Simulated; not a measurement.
## What DFT gives for AlWO4

```yaml
crystal:
  lattice:
    - [4.54592, 2.85968, 0.00000]
    - [4.54592, -2.85968, 0.00000]
    - [0.18191, 0.00000, -4.54880]
  atoms:
    - { symbol: Al, position: [0.25900, 0.25900, 0.51420] }
    - { symbol: Al, position: [0.74100, 0.74100, 0.48580] }
    - { symbol: W, position: [0.77160, 0.22840, 0.00000] }
    - { symbol: W, position: [0.22840, 0.77160, 0.00000] }
    - { symbol: O, position: [0.39530, 0.90550, 0.69880] }
    - { symbol: O, position: [0.09450, 0.60470, 0.30120] }
    - { symbol: O, position: [0.60470, 0.09450, 0.30120] }
    - { symbol: O, position: [0.90550, 0.39530, 0.69880] }
    - { symbol: O, position: [0.11410, 0.11410, 0.22090] }
    - { symbol: O, position: [0.88590, 0.88590, 0.77910] }
    - { symbol: O, position: [0.40230, 0.40230, 0.80250] }
    - { symbol: O, position: [0.59770, 0.59770, 0.19750] }
```

Level: PBE, no spin polarisation; 420 eV; 5×5×5 Γ-centred mesh; fermi-dirac occupations (width 0.1 eV); the program, fixed geometry.

Question: What is the character of the valence top and the conduction bottom?

Answer: Within 0.7 eV of the edges, the states project mainly on W d (72 %) and O p (23 %) below the gap and on W d (60 %) and O p (33 %) above it.

Question: Which element gives electrons and which takes them?

Answer: Bader charges in e: Al +2.56, W +2.67, O -1.38 to -1.19. In the mean W gives up most and O takes most.

Question: What is the formation energy?

Answer: -2.44 eV an atom against the elements' usual phases (free molecules for gases, crystals otherwise, with no correction for O₂ or N₂), so it is bound against them; other compounds may still compete. Relaxing would lower it.

Question: Which atom feels the largest force, and which way?

Answer: The largest is on O9 (and as large on other atoms): 0.64 eV/Å, components (0.45, 0.00, -0.45). It makes 1° with the line to a nearest neighbour, Al1 at 1.91 Å, pointing towards it.

Question: What does the stress say?

Answer: The pressure is 9.3 GPa (compression positive), so with the atoms held at these fractions the cell would first expand. The principal stresses 8.8, 8.9, 10.1 GPa differ, so its shape would change too.

Question: Is there a gap, and of what kind?

Answer: The gap is 1.14 eV, indirect (the least direct gap found is 1.18 eV).

Question: What do density and ELF say about some of the short contacts?

Answer: W–O at 1.90 Å: least valence density 1.10 e/Å³ and ELF 0.28 there. Al–O at 1.89 Å is left out, since its least density falls inside a PAW sphere. Both are smooth PAW fields, read partly inside the augmentation spheres.

Origin: a database entry at a rescaled volume. Caveats: no spin-orbit coupling, which can shift this gap by tenths of an eV.

Run time: the run behind this (12 atoms in its input) took 2.1 min of wall time on one thread (processor not recorded). The program was a development build.
